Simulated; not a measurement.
# Computed properties of CuAu3

```
Cu Au
1.0
     3.98000    0.00000    0.00000
     0.00000    3.98000    0.00000
     0.00000    0.00000    3.98000
Cu Au
1 3
Direct
  0.00000 0.00000 0.00000
  0.00000 0.50000 0.50000
  0.50000 0.00000 0.50000
  0.50000 0.50000 0.00000
```

Atom numbers follow the list: Cu1, Au2, Au3, Au4.

The cell comes from COD entry 1510492, which wasn't checked; take it as a given geometry.

No spin–orbit coupling, which matters for the heavy atoms here.

All numbers are computed: DFT, PBE, all-electron LAPW, scalar-relativistic; DFT, PBE, PAW with the program's default frozen-core files, scalar-relativistic.

For LAPW: a Γ-centred 9×9×9 k mesh, Fermi–Dirac smearing of 0.05 eV, basis error target 1 meV/atom, no spin polarisation. PAW takes a cutoff of 420 eV at this cell. The runs share mesh, smearing and spin set-up. Values come from LAPW unless marked.

```
Löwdin charges (with 0.65 e of the cell spilling out of the atomic basis, so their sizes and signs hang on that basis) : Cu1 0.20, Au2 0.15 e
Volume per atom                                                                                                        : 15.76 Å³
```

Task: Predict this quantity. Density of states at the Fermi level (0.2 eV bin).

Result: 0.87 states/eV per cell.

Task: Band gap: what does the calculation give?

Result: none: bands cross the Fermi level, a metal.

Task: Bader charges (from the PAW run): what does the calculation give?

Result: Cu1 +0.39, Au2 -0.13 e.

Task: Pressure at this cell: what does the calculation give?

Result: 8.09 GPa.

Of two timed runs behind this (inputs of 4 atoms), the shorter needed 26 s of wall time and the longer 65 s, on one thread (processor not recorded). Launch command: `dft run input.yaml --threads 1 --pin off --max-ram 3072MiB --backend cpu --events-out ev --progress --plain --runs-dir out`. The program was a development build.
